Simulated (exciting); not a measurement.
# YbAg (Pm-3m) in exciting: reference runs

Reference runs on YbAg: the cell as given.

Program: exciting sodium. These are calculated values, not measurements. Logs are shortened: lines on timing, memory, paths and dates and some standing lists are left out, and cuts for length are marked.

## Step 1: The structure

It takes space group Pm-3m (No. 221, cubic). Conventional cell: a = 3.679 Å, b = 3.679 Å, c = 3.679 Å, α = 90.00°, β = 90.00°, γ = 90.00°. Yb (site symmetry m-3m) has 8 Ag at 3.19 Å as nearest neighbours. Ag (site symmetry m-3m) is surrounded by 8 Yb at 3.19 Å.

## Step 2: Single point, PBEsol, collinear spin, ferromagnetic start

Contents of input.xml:

```xml
<input>
  <title>YbAg</title>
  <structure speciespath="./" tshift="false">
    <crystal scale="1">
      <basevect>6.951735494661 0.000000000000 0.000000000000</basevect>
      <basevect>0.000000000000 6.951735494661 0.000000000000</basevect>
      <basevect>0.000000000000 0.000000000000 6.951735494661</basevect>
    </crystal>
    <species speciesfile="Yb.xml" rmt="2.3">
      <atom coord="0.500000000000 0.500000000000 0.500000000000" bfcmt="0 0 -8"/>
    </species>
    <species speciesfile="Ag.xml" rmt="2.3">
      <atom coord="0.000000000000 0.000000000000 0.000000000000" bfcmt="0 0 0"/>
    </species>
  </structure>
  <groundstate do="fromscratch" ngridk="7 7 7" rgkmax="9.5" gmaxvr="14" lmaxapw="10" lmaxmat="10" lmaxvr="8" xctype="GGA_PBE_SOL" stype="Fermi Dirac" swidth="0.00183747" nempty="30" ValenceRelativity="iora*" epsengy="1e-05" epspot="1e-05" maxscl="90" tforce="true" outputlevel="normal">
    <spin reducebf="0.5"/>
  </groundstate>
</input>
```

Potentials or basis: all-electron LAPW+lo, shipped species files, valence relativity iora*.

Run with:

```
$ OMP_NUM_THREADS=1 exciting_smp
```

INFO.OUT:

```text
================================================================================
EXCITING SODIUM started
[... 10 lines left out ...]

 Lattice vectors (cartesian) :
      6.9517354947      0.0000000000      0.0000000000
      0.0000000000      6.9517354947      0.0000000000
      0.0000000000      0.0000000000      6.9517354947

 Reciprocal lattice vectors (cartesian) :
      0.9038297432      0.0000000000      0.0000000000
      0.0000000000      0.9038297432      0.0000000000
      0.0000000000      0.0000000000      0.9038297432

 Unit cell volume                           :     335.9539239968
 Brillouin zone volume                      :       0.7383459330

 Species :    1 (Yb)
     parameters loaded from                 :    Yb.xml
     name                                   :    ytterbium
     nuclear charge                         :     -70.00000000
     electronic charge                      :      70.00000000
     atomic mass                            :  315432.62340000
     muffin-tin radius                      :       2.30000000
     # of radial points in muffin-tin       :     450

     atomic positions (lattice) :
       1 :   0.50000000  0.50000000  0.50000000

     magnetic fields (cartesian) :
       1 :   0.00000000  0.00000000 -8.00000000

 Species :    2 (Ag)
     parameters loaded from                 :    Ag.xml
     name                                   :    silver
     nuclear charge                         :     -47.00000000
     electronic charge                      :      47.00000000
     atomic mass                            :  196631.69970000
     muffin-tin radius                      :       2.30000000
     # of radial points in muffin-tin       :     400

     atomic positions (lattice) :
       1 :   0.00000000  0.00000000  0.00000000

     magnetic fields (cartesian) :
       1 :   0.00000000  0.00000000  0.00000000

 Total number of atoms per unit cell        :       2

 Spin treatment                             :    spin-polarised
 Global magnetic field (cartesian) :        0.00000000   0.00000000   0.00000000
[... 32 lines left out ...]
 Maximum number of plane-waves              :     413
 Total number of local-orbitals             :      33

 Exchange-correlation type                  :      22
[... 23 lines left out ...]
+ SCF iteration number :    1                                                  +
++++++++++++++++++++++++++++++++++++++++++++++++++++++++++++++++++++++++++++++++
 Total energy                               :    -19138.78728014
 _______________________________________________________________
 Fermi energy                               :         0.36190084
 Kinetic energy                             :     21335.54016545
 Coulomb energy                             :    -40043.68563447
 Exchange energy                            :      -423.22593352
 Correlation energy                         :        -7.41587759
 No external B-field energy in total energy
[... 359 lines left out ...]
 RMS change in effective potential (target) :  0.612429E-01  ( 0.100000E-04)
 Absolute change in total energy   (target) :   53.7151      ( 0.100000E-04)
 Charge distance                   (target) :  0.115437E-01  ( 0.100000E-04)
 Abs. change in max-nonIBS-force   (target) :   0.00000      ( 0.500000E-04)

++++++++++++++++++++++++++++++++++++++++++++++++++++++++++++++++++++++++++++++++
[... 10 further cycles ...]
+ SCF iteration number :   21                                                  +
++++++++++++++++++++++++++++++++++++++++++++++++++++++++++++++++++++++++++++++++
 Total energy                               :    -19386.38386860
 _______________________________________________________________
 Fermi energy                               :         0.26601021
 Kinetic energy                             :     21192.38177353
 Coulomb energy                             :    -40141.60817997
 Exchange energy                            :      -429.65249693
 Correlation energy                         :        -7.50496523
 No external B-field energy in total energy
[... 364 lines left out ...]
 RMS change in effective potential (target) :  0.559225E-08  ( 0.100000E-04)
 Absolute change in total energy   (target) :  0.338657E-05  ( 0.100000E-04)
 Charge distance                   (target) :  0.833791E-09  ( 0.100000E-04)
 Abs. change in max-nonIBS-force   (target) :   0.00000      ( 0.500000E-04)

++++++++++++++++++++++++++++++++++++++++++++++++++++++++++++++++++++++++++++++++
| Convergency criteria checked for the last 2 iterations                       +
| Convergence targets achieved. Performing final SCF iteration                 +
++++++++++++++++++++++++++++++++++++++++++++++++++++++++++++++++++++++++++++++++
 Total energy                               :    -19386.38009531
 _______________________________________________________________
 Fermi energy                               :         0.26601076
 Kinetic energy                             :     21192.38352290
 Coulomb energy                             :    -40141.60626369
 Exchange energy                            :      -429.65239044
 Correlation energy                         :        -7.50496408
 No external B-field energy in total energy
[... 14 lines left out ...]
 Moments :
     interstitial                           :         0.00000000
     moment in muffin-tin spheres :
                  atom     1    Yb          :        -0.00000000
                  atom     2    Ag          :         0.00000000
     total moment in muffin-tins            :        -0.00000000
     total moment                           :        -0.00000000

++++++++++++++++++++++++++++++++++++++++++++++++++++++++++++++++++++++++++++++++
+ Self-consistent loop stopped                                                 +
++++++++++++++++++++++++++++++++++++++++++++++++++++++++++++++++++++++++++++++++
 STATE.OUT is written

--------------------------------------------------------------------------------
- Writing atomic positions and forces                                          -
--------------------------------------------------------------------------------

 Atomic positions (lattice) :
 atom     1  Yb  :     0.50000000    0.50000000    0.50000000
 atom     2  Ag  :     0.00000000    0.00000000    0.00000000

 Total atomic forces including IBS (cartesian) :
 atom     1  Yb  :     0.00000000   -0.00000000    0.00000000
 atom     2  Ag  :    -0.00000000    0.00000000    0.00000000

 Atomic force components including IBS (cartesian) :
 atom     1  Yb  :     0.00000000    0.00000000    0.00000000   HF force
                 :     0.00000000    0.00000000    0.00000000   core correction
                 :     0.00000000    0.00000000    0.00000000   IBS correction
 atom     2  Ag  :    -0.00000000    0.00000000   -0.00000000   HF force
                 :    -0.00000000    0.00000000    0.00000000   core correction
                 :    -0.00000000   -0.00000000   -0.00000000   IBS correction

********************************************************************************
[... 7 lines left out ...]
| EXCITING SODIUM stopped                                                      =
================================================================================
```

Run time: 4.8 min. Hardware: 1 thread of Arm Neoverse V1, shared host; peak memory 0.18 GiB.

Results:

```
Free energy                                       : -527530.2971 eV
Band gap on the k mesh                            : none (metal or under the smearing width)
Net moment                                        : 0.00 μB per cell
All electrons inside the program's atomic spheres : Yb 67.44; Ag 45.23 (radii Yb 2.3, Ag 2.3 bohr)
```

Caveat: the log's total energy holds no entropy term; the free energy is that total less TS from the occupations; spin-orbit coupling is left out, which moves the levels of the heavy elements; without U or exact exchange the f levels are misplaced, which can shift volumes. The state reached can hang on the start; a lower one may exist.
